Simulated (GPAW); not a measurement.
Crystal: Ta.

```
Ta
1.0
     2.87829    0.00000    0.00000
    -1.08580    2.66277    0.00000
    -0.95391   -1.34057    2.34800
Ta
1
Direct
  0.00000 0.00000 0.00000
```

The cell isn't the ideal one: cell sheared at random, sigma 0.03, atoms nudged by 0.01 Å.

```yaml
Program: GPAW 26.7.0
Task: relaxation of cell and atoms
Functional: PBE
Potentials_or_basis: GPAW PAW data sets (gpaw-data 1.2.1)
Cutoff: 600 eV
Basis: pw
k_mesh: 7 × 7 × 7
Occupations: fermi-dirac, width 0.05 eV
Spin: no spin polarisation
```

At the start: pressure 4.4 GPa; volume 18.00 Å³/atom.

Q: Where does the relaxation end?

A: Over 7 steps the energy falls by 24.4 meV/atom and the volume is 18.34 Å³/atom (+1.9 %); space group Im-3m (No. 229, to 0.05 Å).

Step by step:
```tsv
step	energy change (eV)	largest force (eV/Å)	pressure (GPa)	volume (Å³)
1	0.0000	0.0000	4.43	18.00
2	-0.0125	0.0000	-0.25	18.38
3	-0.0198	0.0000	-1.52	18.49
4	-0.0235	0.0000	-1.02	18.44
5	-0.0242	0.0000	-0.30	18.37
6	-0.0244	0.0000	0.16	18.33
7	-0.0244	0.0000	0.11	18.34
```

Final structure:
```cif
data_structure
_symmetry_space_group_name_H-M 'P 1'
_symmetry_Int_Tables_number 1
_cell_length_a 2.8771
_cell_length_b 2.8771
_cell_length_c 2.8772
_cell_angle_alpha 109.442
_cell_angle_beta 109.498
_cell_angle_gamma 109.469
_cell_volume 18.34
loop_
_atom_site_label
_atom_site_type_symbol
_atom_site_fract_x
_atom_site_fract_y
_atom_site_fract_z
_atom_site_occupancy
Ta1 Ta 0.00000 0.00000 0.00000 1
```

Caveat: the k mesh is coarse (spacing up to 0.39 Å⁻¹), so the values aren't converged; the real-space grid changes only in steps as the cell moves.

The PBE cell relaxation behind this needed 4 min (wall time) on one thread of Arm Neoverse V1. The host was shared, so the time is rough.
